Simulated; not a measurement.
# RbAu: equation of state with PBEsol

RbAu:

```
CELL_PARAMETERS angstrom
4.09800 0.00000 0.00000
0.00000 4.09800 0.00000
0.00000 0.00000 4.09800
ATOMIC_POSITIONS crystal
Au 0.00000 0.00000 0.00000
Rb 0.50000 0.50000 0.50000
```

- Program: an electronic-structure code
- Task: equation of state
- Functional: PBEsol
- Potentials or basis: all-electron LAPW, scalar-relativistic
- Basis error allowed: 0.0005 eV/atom
- k mesh: 7 × 7 × 7
- Occupations: fermi-dirac, width 0.05 eV
- Spin: no spin polarisation

| Property | Result |
| --- | --- |
| Equilibrium volume | 32.53 Å³/atom |
| Bulk modulus | 16.3 GPa |
| Pressure derivative of the bulk modulus | 5.1 |

Energy against volume, from the lowest point:
| volume (Å³/atom) | energy (meV/atom) |
| --- | --- |
| 32.345 | 0.00 |
| 33.034 | 0.34 |
| 33.722 | 2.03 |
| 34.410 | 4.91 |
| 35.098 | 8.82 |
| 35.786 | 13.65 |
| 36.475 | 19.29 |

All runs of the series together: 49 s on 1 thread of Arm Neoverse V2, with other jobs on the host.

The run has no spin-orbit coupling, so splittings on Au are missing.
